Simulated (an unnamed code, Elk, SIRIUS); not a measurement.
## ZrS: energy against volume and a worked fit

It takes space group Fm-3m (No. 225, cubic). The conventional cell has a = 5.250 Å, b = 5.250 Å, c = 5.250 Å, α = 90.00°, β = 90.00°, γ = 90.00°. Zr (site symmetry m-3m) has 6 S at 2.62 Å as nearest neighbours. Around S (site symmetry m-3m) lie 6 Zr at 2.62 Å.

The cell was scaled at fixed shape and fractions and run with SIRIUS, PseudoDojo 0.4.1 PBEsol standard (scalar relativistic), cutoff 915 eV; PBEsol, k mesh 9 × 9 × 9 on the cell of 2 atoms, fermi-dirac occupations of 0.05 eV, no spin polarisation, no spin-orbit coupling. Energies are those that the program minimises, any entropy of the smearing included. For a metal such a mesh isn't converged to the digits shown.

```tsv
V (Å³/atom)	energy over the lowest row (meV/atom)
17.0026	1.21
17.3644	0.00
17.7261	5.54
18.0879	17.11
18.4496	?
18.8114	55.78
19.1732	81.75
```

Question: Fit the third-order Birch-Murnaghan form, give V0, B0 and B′, and predict the energy left open.

Answer: With y = (V0/V)^(2/3), E = E0 + (9 V0 B0/16) [(y - 1)³ B′ + (y - 1)² (6 - 4y)]. Least squares through the rows shown give V0 = 17.2438 Å³/atom, E0 = -0.39 meV, B0 = 148.3 GPa (1 eV/Å³ = 160.218 GPa) and B′ = 4.53, with a largest miss of 0.03 meV. At V = 18.4496 the form with these constants gives 34.06 meV; the run gave 34.05 meV an atom. Other set-ups at this level, from all their volumes (Å³/atom, GPa): Elk, all-electron APW+lo, large basis: V0 17.238, B0 148.5; the unnamed code, all-electron LAPW, scalar-relativistic: V0 17.232, B0 148.4.

The fitted minimum lies at a smaller volume than the listed cell, which corresponds to the 18.0879 Å³/atom row, so the equilibrium Zr-S bond is somewhat shorter than the printed 2.62 Å. The energy rises more slowly on expansion than a parabola would, as the positive B′ expresses: short-range Pauli repulsion grows steeply on compression, while bonding overlap fades more gradually on stretching. The considerable stiffness probably reflects polar-covalent Zr 4d-S 3p bonding, with some Zr-Zr bonding from the d electrons left on formally divalent Zr.

The omitted energy is reproduced closely, but it lies between fitted points and therefore tests interpolation rather than extrapolation. Only one row lies below V0, so B′ rests mainly on the expanded side and is less secure as a guide to behaviour under strong compression. The close all-electron values support the pseudopotential description of V0 and B0, not the accuracy of the functional against experiment. A scan at fixed shape also leaves open whether stoichiometric rocksalt ZrS is stable against distortion, sulfur vacancies or competing structures.

Wall times with 2 atoms in the input: PBEsol equation of state in the unnamed code, 54 s on one thread of Intel Xeon Platinum 8375C (Ice Lake). The hosts were shared with other jobs. The unnamed code was a development build.
